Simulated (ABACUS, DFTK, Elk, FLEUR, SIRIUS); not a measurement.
## Fitting the PBEsol energy curve of KF

Symmetry: Fm-3m, No. 225, cubic system. Conventional cell: a = 5.344 Å, b = 5.344 Å, c = 5.344 Å, α = 90.00°, β = 90.00°, γ = 90.00°. Around K (site symmetry m-3m) lie 6 F at 2.67 Å. F (site symmetry m-3m) has 6 K at 2.67 Å as nearest neighbours.

The cell was scaled at fixed shape and fractions and run with SIRIUS, PseudoDojo 0.4.1 PBEsol standard (scalar relativistic), cutoff 1152 eV; PBEsol, k mesh 9 × 9 × 9 on the cell of 2 atoms, fermi-dirac occupations of 0.05 eV, no spin polarisation, no spin-orbit coupling. Energies are those that the program minimises, any entropy of the smearing included.

```tsv
V (Å³/atom)	energy over the lowest row (meV/atom)
17.9293	2.952
18.3108	0.576
18.6923	0.000
19.0738	1.015
19.4552	3.438
19.8367	?
20.2182	11.882
```

Question: Fit the third-order Birch-Murnaghan form, give V0, B0 and B′, and predict the energy left open.

Answer: With y = (V0/V)^(2/3), E = E0 + (9 V0 B0/16) [(y - 1)³ B′ + (y - 1)² (6 - 4y)]. Least squares through the rows shown give V0 = 18.6325 Å³/atom, E0 = -0.020 meV, B0 = 33.24 GPa (1 eV/Å³ = 160.218 GPa) and B′ = 4.96, with a largest miss of 0.001 meV. At V = 19.8367 the form with these constants gives 7.109 meV; the run gave 7.109 meV an atom. Other set-ups at this level, from all their volumes (Å³/atom, GPa): ABACUS, PseudoDojo NC SR 0.4.1 PBEsol standard, plane waves: V0 18.631, B0 33.27; DFTK, PseudoDojo SR PBEsol 0.4.1 standard (PBEsol): V0 18.634, B0 33.26; Elk, all-electron APW+lo, large basis: V0 18.681, B0 33.12; FLEUR, all-electron, FLAPW: V0 18.675, B0 33.14.

Wall times with 2 atoms in the input, where recorded: PBEsol single point in Elk, 3.1 min on 4 threads. The hosts were shared with other jobs.
